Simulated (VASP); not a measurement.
The system is SbSI2.

```
I Sb S
1.0
     5.52354    0.00000    0.00000
     0.00000    6.39455    0.00000
     0.00000    0.00000   12.34303
I Sb S
4 2 2
Direct
  0.00000 0.00156 0.78056
  0.00000 0.99844 0.28056
  0.50000 0.50224 0.61337
  0.50000 0.49776 0.11337
  0.00000 0.42095 0.20328
  0.00000 0.57905 0.70328
  0.00000 0.39689 0.86801
  0.00000 0.60311 0.36801
```

The cell comes from a database or a generator and needn't be the stable form of this composition.

| Item | Value |
| --- | --- |
| Program | VASP 6.6.1 |
| Task | single point |
| Functional | PBE |
| Potentials or basis | VASP PAW PBE potentials, release 64 (I, Sb, S) |
| Cutoff | 520 eV |
| k mesh | 5 × 4 × 3 |
| Occupations | fermi-dirac, width 0.05 eV |
| Spin | no spin polarisation |

On this cell: pressure 0.1 GPa; largest force 0.232 eV/Å; band gap on the k mesh none (metal or under the smearing width).

The same run follows on a disturbed copy (atoms moved at random, drawn with an rms of 0.05 Å):

```
I Sb S
1.0
     5.52354    0.00000    0.00000
     0.00000    6.39455    0.00000
     0.00000    0.00000   12.34303
I Sb S
4 2 2
Direct
  0.00431 0.00121 0.77499
  0.00268 0.00652 0.27840
  0.49508 0.49960 0.61520
  0.50440 0.50069 0.10798
  0.99953 0.42181 0.20236
  0.00158 0.57910 0.70245
  0.00184 0.40913 0.86710
  0.00150 0.60103 0.36709
```

Task: What does the disturbed cell give?

Result: The energy (extrapolated to zero smearing) moves by +2.1 meV/atom; pressure 0.2 GPa; largest force 0.305 eV/Å; band gap on the k mesh none (metal or under the smearing width).

Forces on the atoms (eV/Å):
```
I   -0.016  0.063  0.067
I   -0.012 -0.195  0.089
I    0.060 -0.063 -0.120
I   -0.033  0.028  0.025
Sb   0.045  0.136  0.090
Sb  -0.044  0.266 -0.081
S    0.005 -0.277  0.129
S   -0.006  0.041 -0.199
```

Stress tensor (GPa, compression positive):
```
-0.27 -0.01 -0.02
-0.01  0.83 -0.21
-0.02 -0.21  0.03
```

Caveats: this functional lacks dispersion, which binds the layers, so the pressure and a relaxed spacing across them are unreliable (some runs).

Of two timed runs behind this (PBE single point; inputs of 8 atoms), the shorter took 6.9 min of wall time and the longer 12 min, on one MPI rank of Intel Xeon Platinum 8488C (Sapphire Rapids). Launch command: `mpirun -np 1 vasp_std > vasp.out`. The hosts were shared with other jobs.
